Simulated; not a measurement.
The cell comes from COD entry 1011323, which wasn't checked; take it as a given geometry. It is an old determination, and later ones may differ. The listed cell was then made from it by scaling, straining or moving an atom.

NbC: DFT, PBEsol, all-electron PAW with datasets made for the crystal, scalar-relativistic. What sets it apart from a plain run of this crystal: equal xy, yz and zx engineering shear strains of -1 %.

Command: `dft run input.yaml --threads 1 --pin off --max-ram 3072MiB --backend cpu --events-out ev --progress --plain --runs-dir out` The run took 23 s on 1 thread of Arm Neoverse V2 (shared host), peak memory 0.65 GiB.

```yaml
crystal:
  lattice:
    - [-0.022, 2.189, 2.189]
    - [2.189, -0.022, 2.189]
    - [2.189, 2.189, -0.022]
  atoms:
    - { symbol: Nb, position: [0.0, 0.0, 0.0] }
    - { symbol: C, position: [0.5, 0.5, 0.5] }
kpoints:
  mp_grid: { grid: [14, 14, 14] }
scf:
  occupations: { method: fermi_dirac, width: 0.05 }
hamiltonian:
  xc: pbesol
  pseudopotentials: { kind: all_electron, datasets: crystal }
output:
  forces: true
  stress: true
  eigenvalues: true
  efg: { contact_densities: true }
```

Output (standing set-up lines are left out):

```
Crystal: 2 atoms, lattice volume = 21.294 Å³
Symmetry: 12 space group operations
Space group: R-3m (ITA 166), of the structure as read, at distance tolerance 2.8e-5 Å
k-points: 288 of 2744
SCF iter   1: F=—  HF=-104926.147988 eV  |F-HF|=—  |Δ(HF+E_count)|=         —  Δρ=2.19e-1  dr2=1.41e1  ethr=8.16e-2  ⟨swp⟩=2.0  Hψ=23614  notcnv=0
preconditioner: auto → none  [metal: Δε(μ)=0.016 eV  Ē_g=22.650 eV  σ=0.050 eV  W_gap=0.08  n_scr=8 (ndim 8)  ℏωp=31.2 eV  f_vac=0.000  D(μ)=0.81/eV (n_scr^D=8)  sad-step TF]
SCF iter   2: F=—  HF=-104923.084982 eV  |F-HF|=—  |Δ(HF+E_count)|=    3.06e0  Δρ=6.93e-2  dr2=1.39e0  ethr=8.16e-2  ⟨swp⟩=2.2  Hψ=8699  notcnv=0  defer=7
SCF iter   3: F=—  HF=-104922.781370 eV  |F-HF|=—  |Δ(HF+E_count)|=   3.04e-1  Δρ=4.18e-2  dr2=3.48e-1  ethr=8.18e-3  ⟨swp⟩=3.3  Hψ=11228  notcnv=0  defer=8
iter 4 solved again at ethr=1.49e-4 eV; its pass at ethr=2.04e-3 eV (dr2=2.53e-2 eV) is discarded
SCF iter   4: F=—  HF=-104922.747105 eV  |F-HF|=—  |Δ(HF+E_count)|=   3.43e-2  Δρ=1.30e-2  dr2=2.48e-2  ethr=1.49e-4  ⟨swp⟩=2.2  Hψ=19323  notcnv=0  defer=36
SCF iter   5: F=—  HF=-104922.743026 eV  |F-HF|=—  |Δ(HF+E_count)|=   4.08e-3  Δρ=3.00e-3  dr2=1.51e-3  ethr=1.46e-4  ⟨swp⟩=2.9  Hψ=9127  notcnv=0  defer=16
SCF iter   6: F=—  HF=-104922.743479 eV  |F-HF|=—  |Δ(HF+E_count)|=   4.53e-4  Δρ=7.16e-4  dr2=6.59e-5  ethr=8.85e-6  ⟨swp⟩=2.6  Hψ=10530  notcnv=0  defer=14
SCF iter   7: F=—  HF=-104922.743468 eV  |F-HF|=—  |Δ(HF+E_count)|=   1.15e-5  Δρ=1.55e-4  dr2=3.05e-6  ethr=3.87e-7  ⟨swp⟩=2.9  Hψ=7368  notcnv=0  defer=1
SCF iter   8: F=-104922.743467 eV  HF=-104922.743467 eV  |F-HF|=3.60e-8  |Δ(HF+E_count)|=   7.62e-7  Δρ=1.80e-5  dr2=5.35e-8  ethr=1.79e-8  ⟨swp⟩=3.0  Hψ=7715  notcnv=0
SCF 1 converged in 8 iterations: F = -104922.743466 eV  dr2 = 5.35e-8
  Residual-converged pass: ⟨swp⟩=3.6  Hψ=9529  notcnv=0  max |occ|·‖R‖ = 5.3e-6 eV (tolerance 5.3e-6 eV)  dr2=5.37e-8  dr2_onsite=3.40e-8  max |Δocc| = 1.6e-8
  greatest PAW one-centre occupation: 0.992 electrons in one spin orbital (limit 2), on the Nb atom at site 0 (counted from 0), in its partial waves of l = 0
SCF converged after 8 iterations
Free energy (F): -104922.743466 eV
Harris-Foulkes:  -104922.743466 eV  (|F-HF|=3.60e-8)
Internal energy: -104922.737947 eV  (E = F + TS)
E sigma→0 (E₀):  -104922.740707 eV
Entropy (-TS):   -0.005519 eV (-2.759 meV/atom)
Past the cutoff: the bands carry plane waves up to 1.75 times it, of which those up to 1.5 times it add -0.000250 eV an atom, each by itself; the spheres take 0.000143 eV an atom off the energy for waves past 1.75 times it
By the cutoff:   a pressure is off by up to 0.007 GPa (1.2 times the spheres' own share and the shells' term, over an atom's volume, and 0.004 GPa: a bound that held against runs at twice the plane waves)
Past the cutoffs: a stress includes 0.0015 GPa for waves and charges beyond them, in addition to the slope of what the spheres take
In the spheres:  the bands' charges fall short by 4.7e-7 e at most (sound up to 1e-3)
Fermi energy:    21.641102 eV
--- Per-component energies (eV) ---
  The terms above E_closure are by the made datasets' own strengths, without shells solved beside the bands.
--- Forces (eV/Å), atoms counted from 1 ---
  atom   1  Nb     0.00000000     0.00000000     0.00000000
  atom   2  C     -0.00000000    -0.00000000    -0.00000000
  max |Σ_I F_I| component: 3.94e-30 eV/Å
--- Stress (GPa, compression-positive) ---
       11.608788       1.810434       1.810434
        1.810434      11.608788       1.810434
        1.810434       1.810434      11.608788
  P = ⅓ Tr σ = 11.6088 GPa (116.088 kbar)
--- PAW observables at the nuclei: V_zz in 10²¹ V/m², potentials from the cell's mean, atoms counted from 1 ---
  atom   1  Nb V_zz =    -0.176877   η = 0.0000   by run symmetry: allowed
            electrostatic potential = -6143.810138 V   contact ρ = 540088.687408 e/Å³
  atom   2  C  V_zz =    -0.005455   η = 0.0000   by run symmetry: allowed
            electrostatic potential = -426.622357 V   contact ρ = 862.318385 e/Å³
--- Band table (eV; the first three rows and the last of 288) ---
  k-point 0: bands = ["-33.9391", "-9.6560", "-9.6560", "-9.6301", "7.9270", "20.0968", "20.0968", "20.3108", "21.3001", "21.3001", "21.4089", "21.9791", "21.9791", "29.7819"]
  k-point 1: bands = ["-33.9326", "-9.7074", "-9.6604", "-9.6374", "8.0667", "19.5289", "19.8390", "20.0172", "20.6812", "20.7637", "21.6573", "23.1280", "23.1567", "30.0130"]
  k-point 2: bands = ["-33.9144", "-9.8544", "-9.6725", "-9.6522", "8.4679", "18.4573", "18.8735", "19.0177", "20.8672", "20.9953", "22.1149", "24.7046", "24.7201", "30.5779"]
  k-point 287: bands = ["-33.7964", "-10.6694", "-9.7613", "-9.7613", "11.9636", "13.6981", "16.1052", "16.1052", "23.9801", "23.9801", "25.5173", "27.3617", "31.1865", "31.1865"]
```

Spin polarisation is left out, and whether a magnetic state lies lower isn't shown here.
